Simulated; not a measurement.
The system is NaYbSe2.

```xyz
4
Lattice="2.0284 1.1711 6.9240 -2.0284 1.1711 6.9240 0.0000 -2.3422 6.9240" Properties=species:S:1:pos:R:3 pbc="T T T"
Yb    0.0000    0.0000   10.3860
Se    0.0000    0.0000   15.7373
Se    0.0000    0.0000    5.0347
Na    0.0000    0.0000    0.0000
```

Base run:

```yaml
Program: an electronic-structure code
Functional: LDA
Potentials_or_basis: built-in PAW
Cutoff: "420 eV (not typed: the program's choice for these potentials)"
k_mesh: 8 × 8 × 8
Occupations: fermi-dirac, width 0.05 eV
Spin: collinear spin, ferromagnetic start
Starting_moments: "[1.0, 0.0, 0.0, 0.0] μB"
```

Its results: band gap on the k mesh none (metal or under the smearing width); pressure -2.3 GPa; net moment 0.48 μB per cell; site moments Yb +0.35; Se +0.04; Na +0.00 μB; largest force 0.060 eV/Å.

Question: The run is repeated on the same cell with these changes: functional from LDA to RPBE. What comes out?

Answer: Band gap on the k mesh none (metal or under the smearing width); pressure 4.2 GPa; net moment 0.60 μB per cell; site moments Yb +0.43; Se +0.06; Na +0.00 μB; largest force 0.336 eV/Å.

RPBE binds less tightly than LDA, so the same cell stands under more pressure.

Caveats: spin-orbit coupling is left out, which moves the levels of the heavy elements; without U or exact exchange the f levels are misplaced, which can close gaps and shift moments and volumes; the PAW data sets come from PBE, with cores solved anew for the run's functional, which leaves a small shift of forces and pressure.

Wall-clock times with 4 atoms in the input: LDA band structure, 17 s on 2 threads of AMD EPYC 9R45 (Zen 5); RPBE band structure, 34 s on 2 threads of Intel Xeon Platinum 8488C (Sapphire Rapids). Launch command: `dft run input.yaml --threads 2 --pin off --max-ram 5632MiB --backend cpu --events-out ev --progress --plain --runs-dir out`. The times give a sense of scale, and aren't a controlled comparison. The hosts were shared with other jobs. The program was a development build.
